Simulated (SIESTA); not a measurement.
**TiS2 in SIESTA: the effect of functional**

TiS2:

```
Ti S
1.0
     3.41200    0.00000    0.00000
    -1.70600    2.95488    0.00000
     0.00000    0.00000    5.69500
Ti S
1 2
Direct
  0.00000 0.00000 0.00000
  0.66667 0.33333 0.75000
  0.33333 0.66667 0.25000
```

Alike in all runs:

- Program: SIESTA 5.4.2
- Task: band structure
- Basis: DZP (energy shift 0.003 Ry; two zetas on semicore shells)
- Grid cutoff: 800 Ry
- Energy shift: 0.003 Ry
- k mesh: 9 × 9 × 5
- Occupations: fermi-dirac, width 0.05 eV
- Spin: no spin polarisation

| functional | potentials or basis | pressure (GPa) | largest force (eV/Å) |
| --- | --- | --- | --- |
| AM05 | PseudoDojo 0.4 standard (PBEsol files) | ? | ? |
| BLYP | PseudoDojo 0.4 standard (PBE files) | 6.0 | 0.25 |
| vdW-DF-cx | PseudoDojo 0.4 standard (PBE files) | -1.7 | 0.09 |
| PBEsol | PseudoDojo 0.4 standard (PBEsol files) | -2.8 | 0.04 |
| LDA | PseudoDojo 0.4 standard (LDA files) | -5.5 | 0.20 |

Question: What does the run with functional AM05 give?

Answer: Pressure -2.5 GPa; largest force 0.12 eV/Å.

Caveats: the basis of atomic orbitals isn't converged, which shifts pressures, moduli and gaps; the potentials were made for another functional, which shifts forces and pressure (some runs).

Wall times with 3 atoms in the input: AM05 band structure, 2.2 min; LDA band structure, 2.2 min; PBEsol band structure, 2.2 min; BLYP band structure, 2.2 min; vdW-DF-cx band structure, 4.2 min. They ran on one thread of Intel Xeon at 2.5 GHz (Skylake/Cascade Lake). Launch command of the longest: `siesta < TiS2.fdf > TiS2.out 2>&1`. This isn't a like-for-like benchmark. The hosts were shared with other jobs.
